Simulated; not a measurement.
# Questions on the electronic state of Ni3Sn2S2

We look at Ni3Sn2S2: an experimental structure (space group R-3m), with 7 atoms per cell. Sizeable forces remain on the atoms, so the positions aren't those of the computed minimum. Source: COD entry 1524229, which need not be the ambient phase.

```yaml
crystal:
  lattice:
    - [2.72972, 1.57601, 4.38954]
    - [-2.72972, 1.57601, 4.38954]
    - [0.00000, -3.15201, 4.38954]
  atoms:
    - { symbol: Sn, position: [0.50000, 0.50000, 0.50000] }
    - { symbol: S, position: [0.21500, 0.21500, 0.21500] }
    - { symbol: S, position: [0.78500, 0.78500, 0.78500] }
    - { symbol: Sn, position: [0.00000, 0.00000, 0.00000] }
    - { symbol: Ni, position: [0.00000, 0.50000, 0.50000] }
    - { symbol: Ni, position: [0.50000, 0.00000, 0.50000] }
    - { symbol: Ni, position: [0.50000, 0.50000, 0.00000] }
```

Site labels below count the atoms in this order, from 1.

Computed with DFT, PBE+U, PAW, plane waves, scalar-relativistic.

| Item | Value |
| --- | --- |
| Hubbard term (Dudarev form) | U − J = 3.3 eV on Ni d, on Löwdin-orthonormalised all-electron atomic orbitals |
| Plane-wave cutoff | 420 eV |
| k-point mesh | 5×5×5 (Γ-centred) |
| Occupations | Gaussian smearing, 0.1 eV |
| Valence electrons | 94 |

A static U favours moments and orbital order; the result depends on U and need not be the measured state.

Only collinear orders within this cell were tried; the true ground state may need a larger cell.

In a plain SCF nothing is tried after convergence.

Q: The cell was converged 5 times from various starts and settings. Describe the lowest state found.

A: Non-magnetic, no gap on the k-mesh.

Machine: 2 threads of Arm Neoverse V1, on a shared host.

Q: About how long does the run “opposed moments +--, plain SCF [Ni5 2.00, Ni6 -2.00, Ni7 -2.00 μB]” take there, and how much memory does it need?

A: 51 s, 0.83 GiB (24 iterations, 39 k-points after symmetry).
